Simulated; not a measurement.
# Zr2Cu: stress in a strained cell, part 2 of 2

Aim: deform Zr2Cu (zz strain of -2 %) and compute stress, forces and field gradients with LAPW, PAW and all-electron datasets made for the crystal.

DFT LDA; a database cell (COD). «Crystal datasets» are all-electron PAW datasets made for this crystal.

**5. All-electron PAW on datasets made for the crystal**

File input.yaml:

```yaml
crystal:
  lattice:
    - [-1.6102, 1.6102, 5.479768]
    - [1.6102, -1.6102, 5.479768]
    - [1.6102, 1.6102, -5.479768]
  atoms:
    - { symbol: Zr, position: [0.34, 0.34, 0.0] }
    - { symbol: Zr, position: [0.66, 0.66, 0.0] }
    - { symbol: Cu, position: [0.0, 0.0, 0.0] }
kpoints:
  mp_grid: { grid: [14, 14, 14] }
scf:
  occupations: { method: fermi_dirac, width: 0.05 }
hamiltonian:
  xc: lda
  pseudopotentials: { kind: all_electron, datasets: crystal }
output:
  forces: true
  stress: true
  eigenvalues: true
  efg: { contact_densities: true }
```

Launch:

```console
dft run input.yaml --threads 1 --pin off --max-ram 4096MiB --backend cpu --events-out ev --progress --plain --runs-dir out
```

The log of the run:

```text
basis.fft_grid_basis auto: the FFT boxes are laid along the combinations [[1, 0, 1], [0, 1, 1], [0, 0, 1]] of the cell's own vectors, 3.220, 3.220 and 5.934 Å long. The dense box has 18×18×30 points. Along the cell's own vectors, as sized, it would have 30×30×30, 2.78 times as many. Of the 16 symmetry operations that the crystal satisfies within crystal.symmetry.tolerance (time reversal apart; of a slab, those that keep its plane) the dense box along the cell's own vectors carries 16, and the one as laid loses 12 of those. basis.fft_grid_basis: typed keeps the cell's own vectors: state it where this run's energies or levels are differenced outside the engine with another run's, or held beside a run that keeps those vectors.
hamiltonian.pseudopotentials.datasets: crystal makes datasets for this crystal and solves the spheres of its atoms anew in each pass: cutoff 240.0 eV, the density's 960.0 eV; for an error of 0.50 meV an atom under PBE, 1.5 meV for the cell; an energy difference from a run of another recipe may be off by several times the error for the cell, under r2SCAN by more, where some 0.1 meV an atom stays at smaller errors; Cu in spheres of 1.376 Å, 11 of its electrons in bands, 8 on its site; Zr in spheres of 1.376 Å, 12 of its electrons in bands; only band paths and densities of states list, in semicore columns, the levels of the semicore shells that are solved separately: 3s of Cu, 3p of Cu
band count auto-derived: 27 (N_el = 35.0; filled up to band 18; 22 by the electrons, moments and atoms)
Zr: output.efg is read without spin–orbit coupling, which moves field gradients at and beside such atoms by some per cent and up to a factor of two; PAW files take it under magnetization.noncollinear and magnetization.spin_orbit
Engine: dft
Pseudopotentials: kind: all_electron
Pseudopotential: Zr, paw, valence charge 12, recommended cutoff 240 eV (normal), Koelling and Harmon's equation, gaussian nucleus
Pseudopotential: Cu, paw, valence charge 19, recommended cutoff 240 eV (normal), Koelling and Harmon's equation, gaussian nucleus
Functional definition: SPW92
  exchange = slater_x
  correlation = pw_c
Crystal: 3 atoms, lattice volume = 56.831 Å³
Basis set: ecut = 240 eV, 477 PW (Γ), FFT grids on a1+a3, a2+a3, a3
Bands: 27, of which v1, the nominal top of the filled ones, is band 18 counted from 1 (17 counted from 0)
Symmetry: 16 space group operations
Space group: I4/mmm (ITA 139), of the structure as read, at distance tolerance 3.8e-5 Å
k-points: 244 of 2744
Non-local potential: Zr, projectors of the file, l = 0: 2, l = 1: 2, l = 2: 2
Non-local potential: Cu, projectors of the file, l = 0: 1, l = 1: 1, l = 2: 2
PAW form: soft (Blöchl's): semilocal exchange-correlation on the pseudo side does not see the compensation charge
PAW one-centre angular grid: Zr, 590 points (default); XC on its mesh's 1891 points in the sphere
PAW one-centre angular grid: Cu, 590 points (default); XC on its mesh's 1925 points in the sphere
Initial density: superposition of atomic densities (neutral atoms: chi_scale 0, normalization atom)
Initial wavefunctions: pseudopotential atomic-orbital guess
Functional: x = slater, c = lda
iter 1 solved again at ethr=1.00e-1 eV; its pass at ethr=1.00e-1 eV (dr2=9.03e1 eV) is discarded
SCF iter   1: F=—  HF=-240611.946049 eV  |F-HF|=—  |Δ(HF+E_count)|=         —  Δρ=3.21e-1  dr2=9.28e1  ethr=1.00e-1  ⟨swp⟩=2.0  Hψ=34112  notcnv=0
preconditioner: auto → Kerker (q_TF=auto, 2.517 Å⁻¹)  [metal: Δε(μ)=0.003 eV  Ē_g=5.270 eV  σ=0.050 eV  W_gap=0.01  n_scr=12 (ndim 8)  ℏωp=21.5 eV  f_vac=0.000  D(μ)=7.76/eV (n_scr^D=120)]
SCF iter   2: F=—  HF=-240641.056458 eV  |F-HF|=—  |Δ(HF+E_count)|=    2.91e1  Δρ=1.95e-1  dr2=2.95e1  ethr=1.00e-1  ⟨swp⟩=3.0  Hψ=16347  notcnv=0
SCF iter   3: F=—  HF=-240615.035518 eV  |F-HF|=—  |Δ(HF+E_count)|=    2.60e1  Δρ=1.33e-1  dr2=1.36e1  ethr=8.44e-2  ⟨swp⟩=3.0  Hψ=12424  notcnv=0  defer=1
iter 4 solved again at ethr=1.34e-3 eV; its pass at ethr=3.88e-2 eV (dr2=4.70e-1 eV) is discarded
SCF iter   4: F=—  HF=-240606.958077 eV  |F-HF|=—  |Δ(HF+E_count)|=    8.08e0  Δρ=2.27e-2  dr2=4.54e-1  ethr=1.34e-3  ⟨swp⟩=2.8  Hψ=29186  notcnv=0  defer=25
SCF iter   5: F=—  HF=-240606.995404 eV  |F-HF|=—  |Δ(HF+E_count)|=   3.73e-2  Δρ=1.54e-2  dr2=1.68e-1  ethr=1.30e-3  ⟨swp⟩=3.4  Hψ=16023  notcnv=0  defer=20
SCF iter   6: F=—  HF=-240606.963343 eV  |F-HF|=—  |Δ(HF+E_count)|=   3.21e-2  Δρ=4.31e-3  dr2=2.22e-2  ethr=4.79e-4  ⟨swp⟩=3.2  Hψ=19801  notcnv=0  defer=1
SCF iter   7: F=—  HF=-240606.961069 eV  |F-HF|=—  |Δ(HF+E_count)|=   2.27e-3  Δρ=9.42e-4  dr2=1.49e-3  ethr=6.35e-5  ⟨swp⟩=2.3  Hψ=11390  notcnv=0  defer=27
SCF iter   8: F=—  HF=-240606.963975 eV  |F-HF|=—  |Δ(HF+E_count)|=   2.91e-3  Δρ=1.62e-3  dr2=2.18e-3  ethr=4.26e-6  ⟨swp⟩=3.1  Hψ=16513  notcnv=0  defer=3
SCF iter   9: F=—  HF=-240606.963728 eV  |F-HF|=—  |Δ(HF+E_count)|=   2.47e-4  Δρ=8.44e-4  dr2=6.32e-4  ethr=4.26e-6  ⟨swp⟩=2.0  Hψ=11058  notcnv=0  defer=10
SCF iter  10: F=—  HF=-240606.963663 eV  |F-HF|=—  |Δ(HF+E_count)|=   6.50e-5  Δρ=4.19e-4  dr2=1.68e-4  ethr=1.81e-6  ⟨swp⟩=2.0  Hψ=11046  notcnv=0  defer=9
SCF iter  11: F=—  HF=-240606.963648 eV  |F-HF|=—  |Δ(HF+E_count)|=   1.48e-5  Δρ=2.76e-4  dr2=6.97e-5  ethr=4.79e-7  ⟨swp⟩=2.0  Hψ=11052  notcnv=0  defer=10
SCF iter  12: F=—  HF=-240606.963637 eV  |F-HF|=—  |Δ(HF+E_count)|=   1.13e-5  Δρ=4.60e-5  dr2=1.23e-6  ethr=1.99e-7  ⟨swp⟩=3.0  Hψ=11917  notcnv=0  defer=3
SCF iter  13: F=—  HF=-240606.963636 eV  |F-HF|=—  |Δ(HF+E_count)|=   6.66e-7  Δρ=1.03e-5  dr2=5.05e-8  ethr=3.52e-9  ⟨swp⟩=3.0  Hψ=13191  notcnv=0  defer=2
SCF iter  14: F=-240606.963636 eV  HF=-240606.963636 eV  |F-HF|=5.17e-8  |Δ(HF+E_count)|=   7.77e-9  Δρ=9.13e-6  dr2=5.56e-8  ethr=1.44e-10  ⟨swp⟩=3.0  Hψ=13394  notcnv=0  defer=1
SCF 1 converged in 14 iterations: F = -240606.963642 eV  dr2 = 5.56e-8
  Residual-converged pass: ⟨swp⟩=3.0  Hψ=11309  notcnv=0  max |occ|·‖R‖ = 6.5e-6 eV (tolerance 6.5e-6 eV)  dr2=5.52e-8  dr2_onsite=2.54e-8  max |Δocc| = 2.0e-9
SCF converged after 14 iterations
Free energy (F): -240606.963642 eV
Harris-Foulkes:  -240606.963642 eV  (|F-HF|=5.17e-8)
Internal energy: -240606.948339 eV  (E = F + TS)
E sigma→0 (E₀):  -240606.955990 eV
Entropy (-TS):   -0.015303 eV (-5.101 meV/atom)
Past the cutoff: the bands carry plane waves up to 1.75 times it, of which those up to 1.5 times it add -0.000613 eV an atom, each by itself; the spheres take 0.000307 eV an atom off the energy for waves past 1.75 times it
By the cutoff:   a pressure is off by up to 0.007 GPa (1.2 times the spheres' own share and the shells' term, over an atom's volume, and 0.004 GPa: a bound that held against runs at twice the plane waves)
Past the cutoffs: a stress includes 0.0017 GPa for waves and charges beyond them, in addition to the slope of what the spheres take
In the spheres:  the bands' charges fall short by 2.6e-7 e at most (sound up to 1e-3), those of shells solved beside the bands by 6.1e-9 e (sound up to 5e-4)
Fermi energy:    16.186853 eV
--- Per-component energies (eV) ---
  The terms above E_closure are by the made datasets' own strengths, without shells solved beside the bands.
--- Forces (eV/Å), atoms counted from 1 ---
  atom   1  Zr     0.00000000    -0.00000000     1.12951291
  atom   2  Zr     0.00000000    -0.00000000    -1.12951291
  atom   3  Cu    -0.00000000     0.00000000     0.00000000
  max |Σ_I F_I| component: 1.39e-17 eV/Å
--- Stress (GPa, compression-positive) ---
       -4.356808       0.000000       0.000000
        0.000000      -4.356808       0.000000
        0.000000       0.000000      -3.183638
  P = ⅓ Tr σ = -3.9658 GPa (-39.658 kbar)
  It holds what live shells' own plane waves past their cutoff add
--- PAW observables at the nuclei: V_zz in 10²¹ V/m², potentials from the cell's mean, atoms counted from 1 ---
  atom   1  Zr V_zz =    +1.013851   η = 0.0000   by run symmetry: allowed
            electrostatic potential = -5925.158773 V   contact ρ = 488450.102920 e/Å³
  atom   2  Zr V_zz =    +1.013851   η = 0.0000   by run symmetry: allowed
            electrostatic potential = -5925.158773 V   contact ρ = 488450.102920 e/Å³
  atom   3  Cu V_zz =    -3.609306   η = 0.0000   by run symmetry: allowed
            electrostatic potential = -3757.791049 V   contact ρ = 146863.224440 e/Å³
--- Band table (eV; the first three rows and the last of 244) ---
  k-point 0: bands = ["-32.5071", "-32.3057", "-10.9135", "-10.4391", "-10.4391", "-10.1592", "-10.0920", "-10.0920", "9.3657", "12.3956", "12.4818", "12.9585", "13.0485", "13.0485", "13.1641", "14.1040", "15.8459", "16.7254", "17.8609", "17.8609", "18.9651", "18.9651", "19.0041", "19.3225"]
  k-point 1: bands = ["-32.4979", "-32.3059", "-10.9058", "-10.4775", "-10.4672", "-10.1320", "-10.1275", "-10.1097", "9.5594", "12.4265", "12.5342", "12.9175", "13.0132", "13.1348", "13.2670", "14.2556", "15.7329", "16.7176", "17.6174", "17.7797", "18.0264", "18.9878", "18.9892", "20.1784"]
  k-point 2: bands = ["-32.4719", "-32.3065", "-10.8878", "-10.5484", "-10.5451", "-10.2202", "-10.1591", "-10.0917", "10.1027", "12.5190", "12.6680", "12.8767", "12.9388", "13.0429", "13.7853", "14.6378", "15.3996", "16.6593", "17.2415", "17.5066", "17.6188", "18.4280", "19.0953", "19.8390"]
  k-point 243: bands = ["-32.4987", "-32.3144", "-10.7913", "-10.4474", "-10.4474", "-10.2934", "-10.0830", "-10.0830", "10.4543", "11.6343", "12.1709", "12.2323", "13.0478", "13.0478", "13.1690", "14.4837", "15.1138", "16.5564", "17.0848", "17.0848", "19.2689", "19.8699", "20.7967", "20.7967"]
```

It took 74 s on 1 thread of Arm Neoverse V1, shared host; peak memory 1 GiB.

Result: pressure -3.97 GPa; no gap; largest force 1.130 eV/Å; Vzz Zr1 1.01 (η = 0.00), Cu3 -3.61 (η = 0.00) (10²¹ V/m²).

**6. Side by side**

Stress (GPa, compression positive):

| method | xx | yy | zz | yz | xz | xy |
| --- | --- | --- | --- | --- | --- | --- |
| LAPW | -4.36 | -4.36 | -3.18 | 0.00 | 0.00 | 0.00 |
| PAW | -4.37 | -4.37 | -3.19 | 0.00 | 0.00 | 0.00 |
| crystal datasets | -4.36 | -4.36 | -3.18 | 0.00 | 0.00 | 0.00 |

Forces (eV/Å):

| atom | LAPW x | LAPW y | LAPW z | PAW x | PAW y | PAW z | crystal datasets x | crystal datasets y | crystal datasets z |
| --- | --- | --- | --- | --- | --- | --- | --- | --- | --- |
| Zr1 | 0.000 | 0.000 | 1.130 | 0.000 | 0.000 | 1.127 | 0.000 | 0.000 | 1.130 |
| Zr2 | 0.000 | 0.000 | -1.130 | 0.000 | 0.000 | -1.127 | 0.000 | 0.000 | -1.130 |
| Cu3 | 0.000 | 0.000 | 0.000 | 0.000 | 0.000 | 0.000 | 0.000 | 0.000 | 0.000 |

| method | pressure (GPa) | largest force (eV/Å) | Vzz Zr1 (10²¹ V/m²) | Vzz Cu3 (10²¹ V/m²) | SCF cycles, by the record's count |
| --- | --- | --- | --- | --- | --- |
| LAPW | -3.97 | 1.130 | – | – | 14 |
| PAW | -3.98 | 1.127 | 1.01 | -3.53 | 7 |
| crystal datasets | -3.97 | 1.130 | 1.01 | -3.61 | 14 |

**7. Summary of results**

What follows sums up all 2 parts.

| quantity | value |
| --- | --- |
| pressure | LAPW -3.97, PAW -3.98, crystal datasets -3.97 GPa |
| largest shear or deviatoric stress (LAPW) | 0.78 GPa |

**Reading.** The largest part of the stress beyond the pressure is 0.78 GPa in size, in the zz component; the atoms are carried along and not relaxed. No run of the undeformed cell stands beside it, so pressure and stress hold what the given cell had before the change, as far as its symmetry allows. PAW: stress within 0.02 GPa of LAPW, forces within 3 meV/Å. Crystal datasets: stress within 0.01 GPa of LAPW, forces within 1 meV/Å.
